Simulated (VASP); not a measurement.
## GaS: relaxation of the atoms with PBE+D3(BJ)

GaS, a slab with vacuum:

```
CELL_PARAMETERS angstrom
3.58500 0.00000 0.00000
-1.79250 3.10470 0.00000
0.00000 0.00000 30.40000
ATOMIC_POSITIONS crystal
Ga 0.33333 0.66667 0.33174
Ga 0.33333 0.66667 0.41332
Ga 0.66667 0.33333 0.58668
Ga 0.66667 0.33333 0.66826
S 0.66667 0.33333 0.29605
S 0.66667 0.33333 0.44901
S 0.33333 0.66667 0.55099
S 0.33333 0.66667 0.70395
```

```
Program                : VASP 6.6.1
Task                   : relaxation of the atoms
Functional             : PBE
Dispersion             : D3(BJ)
Potentials or basis    : VASP PAW PBE potentials, release 64 (Ga_d, S)
Cutoff                 : 520 eV
k mesh                 : 12 × 12 × 1
Occupations            : gaussian, width 0.05 eV
Spin                   : no spin polarisation
Dipole correction      : yes
Further INCAR settings : ALGO = Normal; EDIFF = 1e-07; IBRION = 2; EDIFFG = -0.003; NSW = 100
```

```json
{
  "Energy gained by relaxing": "0.9 meV/atom",
  "Ionic steps": "12",
  "Band gap on the k mesh": "2.12 eV, indirect (least direct gap 2.26 eV)",
  "Dispersion energy per atom": "-0.241 eV"
}
```

The path:
```csv
step,energy change (eV),largest force (eV/Å),pressure (GPa)
1,0.0000,0.2842,0.03
2,-0.0063,0.0712,-0.09
3,-0.0065,0.0542,-0.08
4,-0.0065,0.0563,-0.08
5,-0.0069,0.0396,-0.05
6,-0.0073,0.0280,-0.01
7,-0.0072,0.0373,0.08
8,-0.0074,0.0199,0.03
9,-0.0075,0.0106,0.04
10,-0.0075,0.0044,0.04
11,-0.0075,0.0037,0.04
12,-0.0075,0.0014,0.04
```

Final structure:
```
Ga S
1.0
     3.58500    0.00000    0.00000
    -1.79250    3.10470    0.00000
     0.00000    0.00000   30.40000
Ga S
4 4
Direct
  0.33333 0.66667 0.33226
  0.33333 0.66667 0.41284
  0.66667 0.33333 0.58716
  0.66667 0.33333 0.66774
  0.66667 0.33333 0.29620
  0.66667 0.33333 0.44877
  0.33333 0.66667 0.55123
  0.33333 0.66667 0.70380
```

Levels at points of the mesh, in eV from the valence-band top:
```csv
k point,band 36,band 37,band 38,band 39,band 40,band 41
"(0.00, 0.00, 0.00)",-0.99,-0.72,-0.03,2.24,2.61,3.34
"(0.50, 0.00, 0.00)",-2.05,-1.65,-1.39,2.12,2.27,2.41
```

Run time: 27 min on 1 thread of Intel(R) Xeon(R) 6975P-C (Granite Rapids), on a shared host, peak memory 0.62 GiB.

A hybrid or GW would open this gap; PBE tends to underestimate it.
